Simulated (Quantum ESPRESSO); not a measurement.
## NbRu3: equation of state with PBE

Crystal: NbRu3.

```xyz
4
Lattice="3.8851 0.0000 0.0000 0.0000 3.8851 0.0000 0.0000 0.0000 3.8851" Properties=species:S:1:pos:R:3 pbc="T T T"
Ru    1.9426    0.0000    1.9426
Ru    1.9426    1.9426    0.0000
Ru    0.0000    1.9426    1.9426
Nb    0.0000    0.0000    0.0000
```

The cell comes from a database or a generator and needn't be the stable form of this composition.

- Program: Quantum ESPRESSO 7.5
- Task: equation of state
- Functional: PBE
- Potentials or basis: SSSP 1.3 efficiency PBE
- Cutoff: 816 eV
- Density cutoff: 5987 eV
- k mesh: 7 × 7 × 7
- Occupations: fermi-dirac, width 0.05 eV
- Spin: no spin polarisation
- Mixing beta: 0.5
- Most SCF iterations: 120
- SCF threshold: 8e-10 Ry

```yaml
Equilibrium_volume: 14.76 Å³/atom
Bulk_modulus: 268 GPa
Pressure_derivative_of_the_bulk_modulus: 4.5
```

Energy against volume, from the lowest point:
```
volume (Å³/atom)  energy (meV/atom)
          13.781              61.14
          14.074              28.59
          14.367               8.67
          14.661               0.00
          14.954               1.48
          15.247              12.04
          15.540              30.69
```

All runs of the series together: 5 min on 1 thread of Arm Neoverse V2, with other jobs on the host.
